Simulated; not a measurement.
Start of a relaxation of Hf3Ge:

```yaml
crystal:
  lattice:
    - [4.09701, 0.00000, 0.00000]
    - [-2.04850, 3.54811, 0.00000]
    - [0.00000, 0.00000, 6.22860]
  atoms:
    - { symbol: Hf, position: [0.66667, 0.33333, 0.50000] }
    - { symbol: Hf, position: [0.33333, 0.66667, 0.73149] }
    - { symbol: Hf, position: [0.33333, 0.66667, 0.26851] }
    - { symbol: Ge, position: [0.66667, 0.33333, 0.00000] }
```

Theory: DFT PBE, scalar-relativistic, plane waves, PAW. Cutoff 420 eV, Gaussian smearing, Γ-centred meshes. Cell and atoms relax first on a coarse mesh and then on a finer one. In between, the cell is made exact in the group found at 0.06 Å. In metals the finer mesh still leaves noise of several meV/atom or more. The steps can't lower the symmetry of their start. No spin polarisation.

A guess keeps its type if space group and coordination stay and the shape of the cell changes little (axis ratios within about 15 %, angles within 6°); the volume may change.

Question: Will the relaxed cell still be of the starting type?

Answer: It doesn't keep its type. The symmetry stays P-6m2 (No. 187). The volume per atom shrinks by 7.1 %, from 22.6 to 21.0 Å³. The shortest distance goes from 2.77 Å (Hf–Hf) to 2.91 Å (Hf–Ge). The ratio c/a of the conventional cell changes by a factor of 1.98. Counting neighbours within 15 % of an atom's shortest distance, the start has Ge 8, Hf 7/8 and the end Ge 12, Hf 12. In detail, at the end around Hf on a site of symmetry -6m2 lie 12 Hf at 3.13–3.18 Å; Hf on a site of symmetry 3m has 3 Ge at 2.91 Å and 9 Hf at 3.13–3.18 Å; around Ge lie 6 Hf at 2.91 Å and 6 Ge at 3.18 Å.

```
CELL_PARAMETERS angstrom
3.18415 0.00000 0.00000
-1.59207 2.75755 0.00000
0.00000 0.00000 9.57700
ATOMIC_POSITIONS crystal
Hf 0.66667 0.33333 0.50000
Hf 0.33333 0.66667 0.76447
Hf 0.33333 0.66667 0.23553
Ge 0.66667 0.33333 0.00000
```

Energies over the elements count from the elements' standard structures at the same level, with no fitted energy shifts.

Question: At what energy does it end?

Answer: −0.18 eV/atom.

The last run used an 18×18×6 mesh (in the run's order of axes) for its 4-atom cell and Gaussian smearing of 0.10 eV. Spin–orbit coupling, which can matter for Hf, is left out. Symmetry constrained the relaxation, so the result can be a saddle point. Another cell of Hf3Ge relaxed alike, in I4/mmm (a Materials Project cell), lies 67 meV/atom lower, so this cell isn't the stable form at this level.

In counts of neighbours, a slash parts the counts of unlike sites.

Wall times with 4 atoms in the input, where recorded: PBE single point, 10 s; PBE cell relaxation (3 runs), 4.3 to 7.6 min each. They ran on one thread of Intel Xeon at 2.7 GHz. Launch command: `dft run input.yaml --threads 1 --pin off --max-ram 2560MiB --backend cpu --events-out ev --progress --plain --runs-dir out`. This isn't a like-for-like benchmark. The hosts were shared, and the program was a development build.
